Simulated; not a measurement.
## YB₆: competing structures

Computed with DFT PBE, scalar-relativistic, plane waves, PAW. All cells share a 420 eV cutoff and Γ-centred k meshes spaced at most 0.3 Å⁻¹ (0.19 for metals, 2π included).

Temperature and zero-point effects are left out. Only the structures computed here compete, so a lower one can exist. The k mesh leaves about 4 meV/atom of noise in metals. No run is spin-polarised.

```csv
#,started from,space group,atoms,V (Å³/atom),ΔE (meV/atom),gap on mesh (eV)
1,database cell,Pm-3m (No. 221),7,9.8,0,0.00
2,a random cell,Im-3m (No. 229),7,9.0,342,0.00
```

The lowest structure: Space group Pm-3m (No. 221), cubic, a = 4.098 Å. Around Y lie 24 B at 3.01 Å; around B lie 1 B at 1.63 Å and 4 B at 1.74 Å. Its energy against the elements is -0.40 eV/atom. Formation energies are uncorrected and refer to the lowest elemental structures computed at the same level.

```cif
data_structure
_symmetry_space_group_name_H-M 'Pm-3m'
_symmetry_Int_Tables_number 221
_cell_length_a 4.0975
_cell_length_b 4.0975
_cell_length_c 4.0975
_cell_angle_alpha 90.000
_cell_angle_beta 90.000
_cell_angle_gamma 90.000
_cell_volume 68.80
loop_
_atom_site_label
_atom_site_type_symbol
_atom_site_symmetry_multiplicity
_atom_site_Wyckoff_symbol
_atom_site_fract_x
_atom_site_fract_y
_atom_site_fract_z
_atom_site_occupancy
Y1 Y 1 a 0.00000 0.00000 0.00000 1
B1 B 6 f 0.19893 0.50000 0.50000 1
```

The second: Space group Im-3m (No. 229), cubic, a = 5.014 Å. Around Y lie 24 B at 2.80 Å; B is coordinated by 4 B at 1.77 Å.

Cost: 7 of the runs behind this (inputs of 2 to 12 atoms) took 0.82 to 35 s of wall time each (median 11 s), on 1 to 8 threads of Arm Neoverse V1 or Intel Xeon 6975P-C (Granite Rapids), where recorded. Some hosts were shared, and the program was a development build.
